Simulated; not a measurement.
AlIr: strain energy, fitted

AlIr, Pm-3m, a = 3.016 Å. The structure is a Materials Project entry; whether it is the stable form wasn't checked. The program: PBE, PAW, 420 eV, Γ-centred 14×14×14 mesh on 2 atoms, Gaussian smearing 0.10 eV; no spin polarisation. Series: uniaxial strain along c, with a, b and atoms relaxed; x is the strain in per cent. y is the free energy over the unstrained cell, V0 = 13.712 Å³/atom.

```tsv
x (%)	y (meV/atom)
-6.0	51.52
-4.0	20.98
-2.0	?
0.0	0.00
2.0	2.25
4.0	6.91
6.0	15.75
```

**Question.** Fit y = c2 x² + c3 x³ to the other rows, turn c2 into a modulus, and predict the missing energy.

**Answer.** Least squares on the rows shown. y = 0.92297 x² − 0.085050 x³. In eV per unit strain² c2 is 9.230; this is Young's modulus along the axis (E = ½ Y V0 ε²): 2 × 9.230 × 160.2 / (13.712) = 216 GPa. With a term in x⁴ added, the coefficient of x² becomes 0.8127, 12 % less, which shows how far this figure hangs on the form. At x = -2.0 the fit asked for gives 4.37 meV/atom. The run gave 4.77 meV/atom, so the fit is 0.40 meV/atom too low, within the rms miss on the fitted rows (1.25 meV/atom).

Spin–orbit coupling is left out, which can shift energies with elements as heavy as these.

Wall time of the runs with 2 atoms in the input, where recorded: PBE single point, 2.6 s; PBE cell relaxation (6 runs), 26 to 33 s each. They ran on one thread (processor not recorded). The times give a sense of scale, and aren't a controlled comparison. The program was a development build.
